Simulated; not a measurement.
## Could HfRh₃ exist in this structure?

Plane-wave DFT with scalar-relativistic PAW potentials. The crystal relaxes under PBE to Pm-3m with a = 3.946 Å, 15.36 Å³/atom. No spin polarisation.

```cif
data_structure
_symmetry_space_group_name_H-M 'Pm-3m'
_symmetry_Int_Tables_number 221
_cell_length_a 3.9462
_cell_length_b 3.9462
_cell_length_c 3.9462
_cell_angle_alpha 90.000
_cell_angle_beta 90.000
_cell_angle_gamma 90.000
_cell_volume 61.45
loop_
_atom_site_label
_atom_site_type_symbol
_atom_site_symmetry_multiplicity
_atom_site_Wyckoff_symbol
_atom_site_fract_x
_atom_site_fract_y
_atom_site_fract_z
_atom_site_occupancy
Hf1 Hf 1 a 0.00000 0.00000 0.00000 1
Rh1 Rh 3 c 0.00000 0.50000 0.50000 1
```

Q: Test it against the elements, against displacements at the zone centre and against strain.

A:
- Energy over the elements: -0.724 eV/atom (PBE, standard states in the same functional, gases uncorrected)
- Optical modes at Γ: all 9 real, 138 to 216 cm⁻¹ (LDA, no gap at this level, so no LO-TO term)
- Least eigenvalue of the elastic tensor: 169 GPa (LDA, smearing 0.15 eV on a cell relaxed with it; where the run has no gap this value hangs on mesh and smearing)

It passes all three tests. So it is a local minimum against everything tried and bound against the elements. Modes at other wave vectors, other structures and decomposition into other compounds weren't tested here. The modes and the tensor belong to cells relaxed at their own level (14.45 Å³/atom for the tensor), not to the cell shown; modes and shear constants soften as a cell grows, so the larger cell shown may fail a test that the smaller one passes.

Spin-orbit coupling is left out, which matters for the bands of heavy elements.

Run times: 7 timed runs behind this took 2.6 s to 15 min of wall time each (median 16 s), on 1 to 4 threads of Intel Xeon Platinum 8259CL (Skylake/Cascade Lake) or Intel Xeon at 2.5 GHz (Skylake/Cascade Lake), where recorded. Among them: PBE cell relaxation (4 atoms), 2.8 min on one thread; LDA elastic-constant run (4 atoms), 4.2 min on one thread; LDA phonon run, 15 min on one thread. The times give a sense of scale, and aren't a controlled comparison. Some hosts were shared with other jobs. The program was a development build.
